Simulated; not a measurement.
# Vibrational response of TiRu

All numbers below come from DFT PBE, scalar-relativistic, plane waves, PAW. Settings: 420 eV plane-wave cutoff, Γ-centred 20×20×20 mesh, Fermi-Dirac smearing of 0.15 eV. No spin polarisation. Phonons by linear response, acoustic sum rule imposed.

The cell, relaxed at this level:
```
CELL_PARAMETERS angstrom
3.08171 0.00000 0.00000
0.00000 3.08171 0.00000
0.00000 0.00000 3.08171
ATOMIC_POSITIONS crystal
Ti 0.50000 0.50000 0.50000
Ru 0.00000 0.00000 0.00000
```

It was relaxed at this level from a cell as deposited in COD. In a metal, frequencies depend on the k mesh and the smearing, soft modes most.

Optical modes at Γ:
| frequency (cm⁻¹) | degeneracy |
| --- | --- |
| 216 | 3 |

All 3 optical modes at Γ are real: no displacement of atoms at fixed cell lowers the energy to second order. Strains and modes at other wave vectors aren't tested by this run.

The PBE phonon run behind this took 3 min of wall time on one thread of AMD EPYC (Zen 3), with a peak memory of 1.5 GiB. The host was shared, and the program was a development build.
